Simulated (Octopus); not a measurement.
## SnS under changes of volume

One of the cells (24.389 Å³/atom); the others are scaled copies at fixed shape and fractional positions:

```
Sn S
1.0
     0.00000    2.90000    2.90000
     2.90000    0.00000    2.90000
     2.90000    2.90000    0.00000
Sn S
1 1
Direct
  0.50000 0.50000 0.50000
  0.00000 0.00000 0.00000
```

Measurements of this composition are mostly on another form, of space group No. 62.

* Program: Octopus 16.4
* Functional: PBE
* Potentials or basis: pseudodojo_pbe (PseudoDojo 0.5, PBE)
* Grid spacing: 0.141 Å
* k mesh: 8 × 8 × 8
* Occupations: fermi-dirac, width 0.05 eV
* Spin: no spin polarisation

```tsv
volume (Å³/atom)	energy over the lowest point (meV/atom)	gap on the mesh (eV)
22.926	50.38	0.70
23.413	?	?
23.901	20.35	0.66
24.389	5.29	0.62
24.877	1.68	0.53
25.365	0.00	0.44
25.852	2.51	0.35
```

**Question.** What does the run at 23.413 Å³/atom give?

**Answer.** Energy over the lowest point 33.53 meV/atom; gap on the mesh 0.68 eV.

The energies don't lie on one smooth curve, so no fit is given. The run at 24.389 Å³/atom lies farthest off, from a change of basis, grid or state.

Energies are extrapolated to zero smearing.

Caveats: spin-orbit coupling is left out, which moves the levels of the heavy elements.

A mesh can miss the band edges.

Run times: 7 timed runs behind this (PBE equation of state; inputs of 2 atoms) needed 3.7 to 4.5 min of wall time each (median 4.2 min), on one thread of Arm Neoverse V2. Launch command: `OMP_NUM_THREADS=1 octopus > out.log`. The hosts were shared with other jobs.
